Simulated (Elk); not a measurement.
# PdCu: changing the volume of the cell

```cif
data_structure
_symmetry_space_group_name_H-M 'P 1'
_symmetry_Int_Tables_number 1
_cell_length_a 4.4996
_cell_length_b 4.4996
_cell_length_c 4.4996
_cell_angle_alpha 35.041
_cell_angle_beta 35.041
_cell_angle_gamma 35.041
_cell_volume 26.82
loop_
_atom_site_label
_atom_site_type_symbol
_atom_site_fract_x
_atom_site_fract_y
_atom_site_fract_z
_atom_site_occupancy
Pd1 Pd 0.50000 0.50000 0.50000 1
Cu1 Cu 0.00000 0.00000 0.00000 1
```

The cell comes from a database or a generator and needn't be the stable form of this composition.

Kept alike: task band structure; functional PBEsol; k mesh 11 × 11 × 11; occupations fermi-dirac, width 0.05 eV; no spin polarisation. Program: Elk, all-electron APW+lo. The mesh is that of the run's cell of 2 atoms. No spin-orbit coupling.

```csv
"volume of cell, f (times the cell shown)",free energy over the lowest row (meV/atom)
0.85,166.19
0.9,49.68
0.95,0.95
1,0.00
1.05,35.05
1.1,94.20
```

The cell shown is the unstrained one; x, y and z are its Cartesian axes; atoms keep their fractions. For a metal such a mesh leaves the last digits unconverged.

The free energy is lowest at 1, and 166.19 meV an atom higher at 0.85.

Run times: 6 timed runs behind this (PBEsol band structure; inputs of 2 atoms) needed 84 s to 1.7 min of wall time each (median 92 s), on 2 threads of Arm Neoverse V2. Launch command: `OMP_NUM_THREADS=2 elk`. The hosts were shared with other jobs, which can slow a run.
